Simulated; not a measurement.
# LiPb (R-3m): further runs

Runs on LiPb. Level: PBE. Tasks: relaxation of cell and atoms.

All numbers are computed with an electronic-structure code; they aren't measurements. Logs are shortened: lines on timing, memory, paths and dates and some standing lists are left out, and cuts for length are marked.

## Step 1: The structure

The structure is trigonal, space group R-3m (No. 166). Conventional cell: a = 4.987 Å, b = 4.987 Å, c = 6.188 Å, α = 90.00°, β = 90.00°, γ = 120.00°. Pb (site symmetry -3m) has 8 Li at 3.06 to 3.09 Å as nearest neighbours. Li (site symmetry -3m) has 8 Pb at 3.06 to 3.09 Å as nearest neighbours.

## Step 2: Relaxation of cell and atoms, PBE

input.yaml reads:

```yaml
crystal:
  lattice:
    - [2.4935, 1.4396228962, 2.0626666667]
    - [-2.4935, 1.4396228962, 2.0626666667]
    - [0.0, -2.8792457924, 2.0626666667]
  atoms:
    - { symbol: Pb, position: [0.0, 0.0, 0.0] }
    - { symbol: Li, position: [0.5, 0.5, 0.5] }
hamiltonian:
  xc: pbe
  pseudopotentials: { kind: paw }
kpoints:
  mp_grid: { grid: [8, 8, 8] }
scf:
  occupations: { method: fermi_dirac, width: 0.05 }
output:
  forces: true
  stress: true
  eigenvalues: true
relax:
  f_tol: 0.01
  max_steps: 40
  cell: { stress_tol: 0.05 }
```

Potentials or basis: built-in PAW.

The run is started by

```
$ dft run input.yaml --threads 2 --pin off --max-ram 5632MiB --backend cpu --events-out ev --progress --plain --runs-dir out
```

Standard output:

```text
Warning: RAYON_NUM_THREADS=2 ignored (pool sized by the plan → 2); use --threads N
Engine: dft, x86_64-unknown-linux-gnu
Pseudopotentials: kind: paw
Pseudopotential: Pb, paw, valence charge 14, recommended cutoff 420 eV (normal), Pb.paw
Pseudopotential: Li, paw, valence charge 3, recommended cutoff 420 eV (normal), Li.paw
Functional definition: PBE
  parameter kappa = 0.804
  parameter beta = 0.06672455060314922
  exchange = pbe_x(kappa = kappa, mu = beta*pi^2/3)
  correlation = pbe_c(beta = beta)
Crystal: 2 atoms, lattice volume = 44.426 Å³
Basis set: ecut = 420 eV, 871 PW (Γ), exchange–correlation on 48×48×48 points (8 copies of the dense FFT grid, shifted against one another)
Bands: 13, of which v1, the nominal top of the filled ones, is band 9 counted from 1 (8 counted from 0)
Symmetry: 12 space group operations
Space group: R-3m (ITA 166), of the structure as read, at distance tolerance 3.5e-5 Å
k-points: 65 of 512
Non-local potential: Pb, projectors of the file, l = 0: 2, l = 1: 2, l = 2: 2, l = 3: 2
Non-local potential: Li, projectors of the file, l = 0: 3, l = 1: 2, l = 2: 1
PAW form: soft (Blöchl's): semilocal exchange-correlation on the pseudo side does not see the compensation charge
PAW one-centre angular grid: Pb, 590 points (default); XC on 64 Gauss nodes
PAW one-centre angular grid: Li, 110 points (default); XC on 64 Gauss nodes
Initial density: superposition of atomic densities (neutral atoms: chi_scale 0, normalization atom), corrected by the library's trained network
Initial wavefunctions: pseudopotential atomic-orbital guess
Functional: x = pbe(κ = 0.804, μ = 0.2195149727645171), c = pbe(β = 0.06672455060314922)
SCF iter   1: F=—  HF=-12111.631749 eV  |F-HF|=—  |Δ(HF+E_count)|=         —  Δρ=5.52e-4  dr2=4.29e-5  ethr=1.77e-3  ⟨swp⟩=6.1  Hψ=4850  notcnv=0
preconditioner: auto → none  [metal: Δε(μ)=0.022 eV  Ē_g=17.752 eV  σ=0.050 eV  W_gap=0.11  n_scr=6 (ndim 8)  ℏωp=21.6 eV  f_vac=0.000  D(μ)=1.29/eV (n_scr^D=6)  sad-step TF]
SCF iter   2: F=—  HF=-12111.631159 eV  |F-HF|=—  |Δ(HF+E_count)|=   5.90e-4  Δρ=4.49e-4  dr2=1.29e-4  ethr=2.53e-7  ⟨swp⟩=3.4  Hψ=2338  notcnv=0
SCF iter   3: F=—  HF=-12111.631129 eV  |F-HF|=—  |Δ(HF+E_count)|=   3.02e-5  Δρ=1.65e-4  dr2=9.77e-6  ethr=2.53e-7  ⟨swp⟩=2.0  Hψ=1318  notcnv=0
SCF iter   4: F=—  HF=-12111.631113 eV  |F-HF|=—  |Δ(HF+E_count)|=   1.64e-5  Δρ=4.98e-5  dr2=6.94e-7  ethr=5.75e-8  ⟨swp⟩=2.1  Hψ=1382  notcnv=0
iter 5 did not close the SCF: its close was put off for the readings that it lacked (scf_convergence_deferred on its scf_iter line)
SCF iter   5: F=-12111.631113 eV  HF=-12111.631113 eV  |F-HF|=1.67e-8  |Δ(HF+E_count)|=   6.48e-7  Δρ=8.81e-6  dr2=2.34e-8  ethr=4.08e-9  ⟨swp⟩=2.3  Hψ=1331  notcnv=0
SCF iter   6: F=-12111.631113 eV  HF=-12111.631113 eV  |F-HF|=3.42e-10  |Δ(HF+E_count)|=   2.68e-8  Δρ=7.89e-7  dr2=4.20e-10  ethr=1.37e-10  ⟨swp⟩=3.9  Hψ=3556  notcnv=0
SCF 1 converged in 6 iterations: F = -12111.631113 eV  dr2 = 4.20e-10
relax step   1: F+E_penalty+E_count = -12111.63111323 eV  Δ(F+E_penalty+E_count) = +0.000e0 eV  max|allowed force component| = 9.861e-32 eV/Å  Δτ_max = 0.0000 Å  P = +0.951 GPa  Ω = 44.426 Å³  (6 SCF iters, dr2 threshold 1.00e-7 eV, accepted)
Crystal: 2 atoms, lattice volume = 45.977 Å³
Basis set: ecut = 420 eV, 901 PW (Γ), exchange–correlation on 48×48×48 points (8 copies of the dense FFT grid, shifted against one another)
Initial density: handed on by an earlier stage of this run
Initial wavefunctions: those handed on with the density
iter 1 solved again at ethr=1.94e-6 eV; its pass at ethr=3.10e-3 eV (dr2=3.30e-4 eV) is discarded
SCF iter   1: F=—  HF=-12111.634874 eV  |F-HF|=—  |Δ(HF+E_count)|=         —  Δρ=7.55e-4  dr2=3.99e-4  ethr=1.94e-6  ⟨swp⟩=2.8  Hψ=7213  notcnv=0
preconditioner: auto → none  [metal: Δε(μ)=0.018 eV  Ē_g=17.630 eV  σ=0.050 eV  W_gap=0.09  n_scr=6 (ndim 8)  ℏωp=21.2 eV  f_vac=0.000  D(μ)=1.36/eV (n_scr^D=6)]
SCF iter   2: F=—  HF=-12111.634674 eV  |F-HF|=—  |Δ(HF+E_count)|=   2.00e-4  Δρ=3.95e-4  dr2=3.40e-5  ethr=1.94e-6  ⟨swp⟩=2.2  Hψ=1309  notcnv=0
SCF iter   3: F=—  HF=-12111.634638 eV  |F-HF|=—  |Δ(HF+E_count)|=   3.56e-5  Δρ=1.11e-4  dr2=2.55e-6  ethr=2.00e-7  ⟨swp⟩=2.4  Hψ=1198  notcnv=0
SCF iter   4: F=-12111.634638 eV  HF=-12111.634638 eV  |F-HF|=3.74e-8  |Δ(HF+E_count)|=   7.43e-8  Δρ=2.05e-5  dr2=1.59e-7  ethr=1.18e-9  ⟨swp⟩=4.8  Hψ=4417  notcnv=0
SCF 2 converged in 4 iterations: F = -12111.634638 eV  dr2 = 1.59e-7
relax step   2: F+E_penalty+E_count = -12111.63463841 eV  Δ(F+E_penalty+E_count) = -3.525e-3 eV  max|allowed force component| = 4.602e-31 eV/Å  Δτ_max = 0.0000 Å  P = -0.190 GPa  Ω = 45.977 Å³  energy of the carried Pulay correction = -1.448e-4 eV  (4 SCF iters, dr2 threshold 2.00e-7 eV, accepted)
Crystal: 2 atoms, lattice volume = 45.725 Å³
iter 1 solved again at ethr=9.54e-8 eV; its pass at ethr=3.10e-3 eV (dr2=1.62e-5 eV) is discarded
SCF iter   1: F=—  HF=-12111.634910 eV  |F-HF|=—  |Δ(HF+E_count)|=         —  Δρ=1.18e-4  dr2=1.14e-5  ethr=9.54e-8  ⟨swp⟩=3.6  Hψ=6913  notcnv=0
preconditioner: auto → none  [metal: Δε(μ)=0.020 eV  Ē_g=17.625 eV  σ=0.050 eV  W_gap=0.10  n_scr=6 (ndim 8)  ℏωp=21.3 eV  f_vac=0.000  D(μ)=1.36/eV (n_scr^D=6)]
SCF iter   2: F=—  HF=-12111.634883 eV  |F-HF|=—  |Δ(HF+E_count)|=   2.68e-5  Δρ=5.88e-5  dr2=9.57e-7  ethr=6.72e-8  ⟨swp⟩=2.9  Hψ=1337  notcnv=0
SCF iter   3: F=-12111.634883 eV  HF=-12111.634883 eV  |F-HF|=9.92e-9  |Δ(HF+E_count)|=   3.32e-7  Δρ=1.55e-5  dr2=6.27e-8  ethr=1.18e-9  ⟨swp⟩=6.6  Hψ=4117  notcnv=0
SCF 3 converged in 3 iterations: F = -12111.634883 eV  dr2 = 6.27e-8
relax step   3: F+E_penalty+E_count = -12111.63488259 eV  Δ(F+E_penalty+E_count) = -2.442e-4 eV  max|allowed force component| = 2.038e-30 eV/Å  Δτ_max = 0.0000 Å  P = -0.018 GPa  Ω = 45.725 Å³  energy of the carried Pulay correction = -1.218e-4 eV  (3 SCF iters, dr2 threshold 2.00e-7 eV, accepted)
Crystal: 2 atoms, lattice volume = 45.671 Å³
Basis set: ecut = 420 eV, 895 PW (Γ), exchange–correlation on 48×48×48 points (8 copies of the dense FFT grid, shifted against one another)
iter 1 solved again at ethr=3.76e-8 eV; its pass at ethr=3.10e-3 eV (dr2=6.40e-6 eV) is discarded
SCF iter   1: F=—  HF=-12111.634963 eV  |F-HF|=—  |Δ(HF+E_count)|=         —  Δρ=7.78e-5  dr2=2.83e-6  ethr=3.76e-8  ⟨swp⟩=3.5  Hψ=6857  notcnv=0
preconditioner: auto → none  [metal: Δε(μ)=0.020 eV  Ē_g=17.633 eV  σ=0.050 eV  W_gap=0.10  n_scr=6 (ndim 8)  ℏωp=21.3 eV  f_vac=0.000  D(μ)=1.37/eV (n_scr^D=6)]
SCF iter   2: F=—  HF=-12111.634942 eV  |F-HF|=—  |Δ(HF+E_count)|=   2.18e-5  Δρ=3.90e-5  dr2=5.70e-7  ethr=1.66e-8  ⟨swp⟩=1.9  Hψ=976  notcnv=0
SCF iter   3: F=-12111.634942 eV  HF=-12111.634942 eV  |F-HF|=1.15e-8  |Δ(HF+E_count)|=   8.20e-8  Δρ=6.94e-6  dr2=2.03e-8  ethr=1.58e-10  ⟨swp⟩=3.7  Hψ=4049  notcnv=0
SCF 4 converged in 3 iterations: F = -12111.634942 eV  dr2 = 2.03e-8
relax step   4: F+E_penalty+E_count = -12111.63494171 eV  Δ(F+E_penalty+E_count) = -5.912e-5 eV  max|allowed force component| = 1.052e-30 eV/Å  Δτ_max = 0.0000 Å  P = +0.019 GPa  Ω = 45.671 Å³  energy of the carried Pulay correction = -1.169e-4 eV  (3 SCF iters, dr2 threshold 2.69e-8 eV, accepted)
Crystal: 2 atoms, lattice volume = 45.677 Å³
iter 1 solved again at ethr=5.55e-8 eV; its pass at ethr=3.10e-3 eV (dr2=9.43e-6 eV) is discarded
SCF iter   1: F=—  HF=-12111.634995 eV  |F-HF|=—  |Δ(HF+E_count)|=         —  Δρ=8.43e-5  dr2=3.35e-6  ethr=5.55e-8  ⟨swp⟩=3.7  Hψ=6881  notcnv=0
preconditioner: auto → none  [metal: Δε(μ)=0.103 eV  Ē_g=17.628 eV  σ=0.050 eV  W_gap=0.39  n_scr=6 (ndim 8)  ℏωp=21.3 eV  f_vac=0.000  D(μ)=1.38/eV (n_scr^D=6)]
SCF iter   2: F=—  HF=-12111.634974 eV  |F-HF|=—  |Δ(HF+E_count)|=   2.07e-5  Δρ=4.14e-5  dr2=7.44e-7  ethr=1.97e-8  ⟨swp⟩=1.0  Hψ=845  notcnv=0
SCF iter   3: F=—  HF=-12111.634973 eV  |F-HF|=—  |Δ(HF+E_count)|=   1.18e-6  Δρ=2.61e-6  dr2=1.96e-9  ethr=4.38e-9  ⟨swp⟩=1.0  Hψ=850  notcnv=0
SCF iter   4: F=—  HF=-12111.634973 eV  |F-HF|=—  |Δ(HF+E_count)|=   2.20e-9  Δρ=4.92e-7  dr2=8.08e-11  ethr=1.15e-11  ⟨swp⟩=2.2  Hψ=1389  notcnv=0
SCF iter   5: F=-12111.634973 eV  HF=-12111.634973 eV  |F-HF|=7.28e-12  |Δ(HF+E_count)|=  1.82e-11  Δρ=8.87e-8  dr2=4.57e-12  ethr=1.00e-12  ⟨swp⟩=6.4  Hψ=3840  notcnv=0
SCF 5 converged in 5 iterations: F = -12111.634973 eV  dr2 = 4.57e-12
relax step   5: F+E_penalty+E_count = -12111.63497276 eV  Δ(F+E_penalty+E_count) = -3.105e-5 eV  max|allowed force component| = 6.245e-31 eV/Å  Δτ_max = 0.0000 Å  P = +0.016 GPa  Ω = 45.677 Å³  energy of the carried Pulay correction = -1.174e-4 eV  (5 SCF iters, accepted)
Initial wavefunctions: pseudopotential atomic-orbital guess (no wavefunctions were taken with the density)
iter 1 solved again at ethr=4.65e-7 eV; its pass at ethr=3.10e-3 eV (dr2=7.90e-5 eV) is discarded
SCF iter   1: F=—  HF=-12111.635097 eV  |F-HF|=—  |Δ(HF+E_count)|=         —  Δρ=6.20e-5  dr2=1.31e-7  ethr=4.65e-7  ⟨swp⟩=2.9  Hψ=6945  notcnv=0
preconditioner: auto → none  [metal: Δε(μ)=0.104 eV  Ē_g=17.628 eV  σ=0.050 eV  W_gap=0.39  n_scr=6 (ndim 8)  ℏωp=21.3 eV  f_vac=0.000  D(μ)=1.38/eV (n_scr^D=6)]
SCF iter   2: F=—  HF=-12111.635085 eV  |F-HF|=—  |Δ(HF+E_count)|=   1.24e-5  Δρ=3.03e-5  dr2=2.37e-8  ethr=7.71e-10  ⟨swp⟩=2.0  Hψ=1409  notcnv=0
SCF iter   3: F=—  HF=-12111.635088 eV  |F-HF|=—  |Δ(HF+E_count)|=   2.79e-6  Δρ=6.20e-6  dr2=1.05e-9  ethr=1.39e-10  ⟨swp⟩=2.0  Hψ=1020  notcnv=0
SCF iter   4: F=-12111.635088 eV  HF=-12111.635088 eV  |F-HF|=1.71e-10  |Δ(HF+E_count)|=   1.21e-7  Δρ=3.24e-7  dr2=1.60e-11  ethr=1.00e-12  ⟨swp⟩=5.4  Hψ=4804  notcnv=0
SCF 6 converged in 4 iterations: F = -12111.635088 eV  dr2 = 1.60e-11
relax step   6: F+E_penalty+E_count = -12111.63508799 eV  Δ(F+E_penalty+E_count) = -1.152e-4 eV  max|allowed force component| = 5.259e-31 eV/Å  Δτ_max = 0.0000 Å  P = +0.015 GPa  Ω = 45.677 Å³  stress off target by 1.95e-2 GPa  SCF on the basis re-selected at this cell (its energy is not comparable with the rows above)  (4 SCF iters)
basis re-selected at this cell: Δ(F+E_penalty+E_count) = -1.152e-4 eV, ΔP = -0.000 GPa vs the last step (what re-selecting the basis moved, of the pressure what is left beyond the Pulay correction that the steps carried, after the strain that the cell walked since its last selection, with what the two solves' SCF thresholds leave and, on support functions, any second-order correction that the steps lacked; it is no measure of the basis error at this ecutwfc). This SCF's stress stands 1.95e-2 GPa from its target on what of the cell is left free (relax.cell.stress_tol is 5.00e-2 GPa) and its largest allowed force component is 5.26e-31 eV/Å (relax.f_tol is 1.00e-2 eV/Å): within both
SCF converged after 4 iterations
Free energy (F): -12111.635088 eV
Harris-Foulkes:  -12111.635088 eV  (|F-HF|=1.71e-10)
Internal energy: -12111.624548 eV  (E = F + TS)
E sigma→0 (E₀):  -12111.629818 eV
Entropy (-TS):   -0.010540 eV (-5.270 meV/atom)
Fermi energy:    7.812381 eV
--- Per-component energies (eV) ---
  E_band       = -148.297599
  E_kinetic    = 311.462364
  E_local      = -1265.907811  (includes V_loc(G=0)·N_el)
  E_nonlocal   = 316.212962
  E_hartree    = 492.891751
  E_xc         = -231.054832
  E_vxc        = -145.882832  (∫ρ·V_xc dr)
  E_paw        = -10428.034263  (= ΣΔE_a)
  E_vpaw       = -349.965766  (= ΣTr[D̂ρ^β])
  E_aug_tail   = 0.000060  (compensation charges beyond the density's cutoff)
  E_ewald      = -1307.194779
  E_smearing   = -0.010540  (= −TS)
  E_closure    = -0.000000  (closes the sum)
  Σ components = -12111.635088   (vs F -12111.635088, Δ=0.00e0)
--- Forces (eV/Å), atoms counted from 1 ---
  atom   1  Pb     0.00000000     0.00000000     0.00000000
  atom   2  Li     0.00000000     0.00000000    -0.00000000
  max |Σ_I F_I| component: 1.05e-30 eV/Å
--- Stress (GPa, compression-positive) ---
        0.019499       0.000000       0.000000
        0.000000       0.019499       0.000000
        0.000000       0.000000       0.006899
  P = ⅓ Tr σ = 0.0153 GPa (0.153 kbar)
--- Band table (eV; the first three rows and the last of 65) ---
  k-point 0: bands = ["-38.8095", "-8.9734", "-8.9734", "-8.7526", "-8.7526", "-8.7525", "-2.4444", "10.1270", "10.1270", "10.1323", "13.0381", "14.2471", "14.2471"]
  k-point 1: bands = ["-38.8094", "-8.9715", "-8.9440", "-8.7629", "-8.7628", "-8.7517", "-2.2951", "8.6279", "10.3335", "10.3370", "13.3184", "14.3813", "15.7912"]
  k-point 2: bands = ["-38.8090", "-8.9669", "-8.8736", "-8.7876", "-8.7875", "-8.7495", "-1.8724", "6.4598", "10.9256", "10.9290", "13.4539", "14.7836", "17.6726"]
  k-point 64: bands = ["-38.8066", "-8.9043", "-8.9043", "-8.9042", "-8.6351", "-8.6351", "2.0674", "7.3380", "7.3436", "7.3436", "10.3806", "10.3864", "10.3864"]
--- Relaxed structure (5 steps of the walk, 5 accepted, 1 SCFs on fresh bases) ---
  F+E_penalty+E_count = -12111.63508799 eV   max|allowed force component| = 5.259e-31 eV/Å   (the final SCF, on the basis selected at the relaxed cell)
  cell:  # Å, volume = 45.6768 Å³
    - [2.527034007699512, 1.458983764596652, 2.0648240570855867]
    - [-2.527034007699512, 1.458983764596652, 2.0648240570855867]
    - [-9.68995066653632e-34, -2.9179675291933043, 2.0648240570855867]
  atoms:
    - { symbol: Pb, position: [1.0834947655798221e-37, 7.779142418202571e-39, -1.1612861897618478e-37] }
    - { symbol: Li, position: [0.5, 0.5, 0.5] }
```

Wall time 4 s (2 threads of Intel Xeon 6975P-C (Granite Rapids), shared host); peak memory 0.38 GiB.

What came out:

```
Free energy                            : -12111.6351 eV
Relaxed volume                         : 22.84 Å³/atom
Relaxed cell                           : a = 3.575 Å, b = 3.575 Å, c = 3.575 Å, α = 89.97°, β = 89.97°, γ = 89.97°
Space group after relaxing (to 0.05 Å) : Pm-3m (No. 221)
Energy gained by relaxing              : 2.0 meV/atom
Ionic steps                            : 6
Pressure after relaxing                : 0.0 GPa
Band gap on the k mesh                 : none (metal or under the smearing width)
```

The path:
```csv
step,energy change (eV),largest force (eV/Å),volume (Å³)
1,0.0000,0.0000,44.43
2,-0.0035,0.0000,45.98
3,-0.0038,0.0000,45.72
4,-0.0038,0.0000,45.67
5,-0.0039,0.0000,45.68
6,-0.0040,0.0000,45.68
```

Final structure:
```
CELL_PARAMETERS angstrom
2.52703 1.45898 2.06482
-2.52703 1.45898 2.06482
0.00000 -2.91797 2.06482
ATOMIC_POSITIONS crystal
Pb 0.00000 0.00000 0.00000
Li 0.50000 0.50000 0.50000
```

Caveat: the plane-wave basis is chosen anew once the cell has moved, so the energies of steps on either side of that aren't comparable. PBE usually gives volumes a little too large and moduli too small.

(Part 1 of 2 ends here.)
